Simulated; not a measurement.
K₂NbF₇: field gradients at two levels of theory

Cell: a COD entry, its atoms then relaxed with PBE in this cell.

Space group P2_1/c (No. 14); a = 5.8500, b = 12.6700, c = 8.5000 Å.

| site | Wyckoff | site symmetry | x | y | z |
| --- | --- | --- | --- | --- | --- |
| K1 | 4e | 1 | 0.2379 | 0.4409 | 0.1817 |
| K5 | 4e | 1 | 0.7634 | 0.2820 | 0.4458 |
| Nb | 4e | 1 | 0.2723 | 0.1274 | 0.2225 |
| F13 | 4e | 1 | 0.0447 | 0.2437 | 0.1993 |
| F17 | 4e | 1 | 0.4599 | 0.2574 | 0.2094 |
| F21 | 4e | 1 | 0.0429 | 0.1068 | 0.3917 |
| F25 | 4e | 1 | 0.4656 | 0.1093 | 0.4116 |
| F29 | 4e | 1 | 0.2166 | 0.9748 | 0.2190 |
| F33 | 4e | 1 | 0.1797 | 0.1175 | 0.0034 |
| F37 | 4e | 1 | 0.5606 | 0.0772 | 0.1281 |

One atom of each set is listed.

First run. Computed with an electronic-structure code: DFT, PBE, plane waves and PAW, scalar-relativistic, 420 eV cutoff, Γ-centred 4×2×3 k-points, Fermi–Dirac smearing 0.02 eV.

```tsv
site	V_zz (10²¹ V/m²)	η
K1	-1.01	0.49
K5	0.93	1.00
Nb	5.28	0.50
F13	8.88	0.36
F17	7.47	0.66
F21	8.43	0.53
F25	7.04	0.50
F29	7.66	0.51
F33	7.04	0.73
F37	8.81	0.21
```

Second run. The same atoms and settings, except that the functional is r2SCAN and the cutoff is 500 eV.

(1) Given the first result, estimate the second.

Results:

(1) 

```
site   V_zz     η  change of V_zz
  K1  -1.04  0.51           -0.03
  K5  -0.95  0.91               –
  Nb   5.31  0.51           +0.03
 F13   9.09  0.36           +0.21
 F17   7.65  0.67           +0.18
 F21   8.65  0.54           +0.22
 F25   7.24  0.51           +0.20
 F29   7.87  0.52           +0.21
 F33   7.24  0.75           +0.20
 F37   9.11  0.19           +0.30
```

The largest change of V_zz along a kept axis is on F37, from 8.81 to 9.11. In per cent, |V_zz| changes by +3 on K, +1 on Nb, +2 to +3 on F (all sites that start above 0.5, bar those whose gradient vanishes or changes sign or whose main axis turns by over 40°). On K5 the largest principal value lies along another axis in the second run, so the two V_zz can't be compared directly.

Without spin–orbit coupling (the program notes it for Nb) the gradients can shift by some per cent, and by up to a factor of two, as the program warns.
For the second run: The largest force is 0.3 eV/Å, so the atoms aren't at the calculated equilibrium and relaxing them would move these values.

Of two timed runs behind this (inputs of 40 atoms), the shorter needed 2.1 min of wall time and the longer 3.9 min, on 4 threads of Arm Neoverse V1. Launch command: `dft run input.yaml --threads 4 --pin off --max-ram 8192MiB --backend cpu --events-out ev --progress --plain --runs-dir out`. The hosts were shared, and the program was a development build.
